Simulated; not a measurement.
A run of the program is set up as follows.

input.yaml

```yaml
crystal:
  lattice:
    - [3.80620475, 0.0, 0.0]
    - [0.0, 3.80620475, 0.0]
    - [0.0, 0.0, 3.80620475]
  atoms:
    - { symbol: W, position: [0.0, 0.0, 0.0] }
    - { symbol: O, position: [0.5, 0.0, 0.0] }
    - { symbol: O, position: [0.0, 0.5, 0.0] }
    - { symbol: O, position: [0.0, 0.0, 0.5] }
hamiltonian:
  xc: b3lyp
  pseudopotentials: { kind: paw }
  dispersion: d3bj
kpoints:
  mp_grid: { grid: [4, 4, 4] }
scf:
  occupations: { method: gaussian, width: 0.05 }
output:
  forces: true
  stress: true
  eigenvalues: true
  write_density: true
  write_potential: true
  elf: true
  volumetric_format: npy
```

Potentials or basis: built-in PAW.

Launch:

```bash
$ dft run input.yaml --threads 2 --pin off --max-ram 5632MiB --backend cpu --events-out ev --progress --plain --runs-dir out
```

Task: Estimate the band gap on the k mesh.

Result: 2.05 eV, indirect (least direct gap 3.12 eV).

Task: What does it give for the pressure?

Result: -3.0 GPa.

Caveat: the pressure holds a Pulay correction of +0.6 GPa for the finite cutoff; spin-orbit coupling is left out, which moves the levels of the heavy elements; the PAW data sets come from PBE, with cores solved anew for the run's functional, which leaves a small shift of forces and pressure; the thresholds are loose for stress. A k mesh can miss the band edges.

Cost: the B3LYP+D3(BJ) single point behind this (4 atoms in its input) took 6.8 s of wall time on 2 threads of Intel Xeon 6975P-C (Granite Rapids), with a peak memory of 0.85 GiB. The host was shared, and the program was a development build.
